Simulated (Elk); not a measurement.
# NiPt: single point with PBE

Crystal: NiPt.

```
Pt Ni
1.0
     2.70994    0.00000    0.00000
     0.00000    2.70994    0.00000
     0.00000    0.00000    3.57832
Pt Ni
1 1
Direct
  0.00000 0.00000 0.00000
  0.50000 0.50000 0.50000
```

The cell comes from a database or a generator and needn't be the stable form of this composition.

```
Program                    : Elk 11.2.3 (patched build)
Task                       : single point
Functional                 : PBE
Potentials or basis        : APW+lo
rgkmax                     : 8
k mesh                     : 10 × 10 × 8
Occupations                : fermi-dirac, width 0.05 eV
Spin                       : collinear spin, ferromagnetic start
Seed fields in the spheres : [0.0, 1.0] a.u.
```

```json
{"Band gap on the k mesh": "none (metal or under the smearing width)", "Net moment": "1.10 μB per cell", "Site moments": "Pt +0.37; Ni +0.77 μB", "Density of states at the Fermi level": "2.87 states/eV per cell"}
```

Levels at points of the mesh, in eV from the Fermi level:
Spin up:
| k point | band 22 | band 23 | band 24 | band 25 | band 26 | band 27 |
| --- | --- | --- | --- | --- | --- | --- |
| (0.00, 0.00, 0.00) | -0.24 | -0.12 | -0.12 | 2.98 | 10.81 | 11.67 |
| (0.50, 0.00, 0.00) | -1.71 | -1.48 | 0.25 | 2.25 | 10.94 | 11.32 |
| (0.50, 0.50, 0.00) | -0.13 | 0.73 | 1.56 | 1.56 | 7.87 | 9.74 |
| (0.00, 0.00, 0.50) | -1.88 | -1.72 | -1.27 | -0.72 | 15.67 | 16.31 |
| (0.50, 0.00, 0.50) | -0.44 | -0.33 | -0.17 | -0.10 | 5.07 | 6.95 |
| (0.50, 0.50, 0.50) | -0.75 | 0.74 | 7.13 | 7.15 | 7.15 | 8.53 |
Spin down:
```
           k point  band 21  band 22  band 23  band 24  band 25  band 26
(0.00, 0.00, 0.00)    -0.62     0.26     0.62     0.62     3.00    11.00
(0.50, 0.00, 0.00)    -1.19    -1.10    -0.74     0.81     2.49    11.07
(0.50, 0.50, 0.00)     0.70     0.70     1.05     1.56     1.56     8.13
(0.00, 0.00, 0.50)    -1.22    -0.93    -0.93    -0.47    -0.47    15.80
(0.50, 0.00, 0.50)    -0.32    -0.12     0.30     0.38     0.49     5.45
(0.50, 0.50, 0.50)    -0.89     0.00     1.06     7.32     7.40     7.40
```

It took 11 min on 2 threads of AMD EPYC 7R13 Processor (Zen 3), with other jobs on the host, peak memory 0.37 GiB.

Caveat: no other magnetic states were tried; some core charge leaks from the spheres. The run has no spin-orbit coupling, so splittings on Pt are missing.
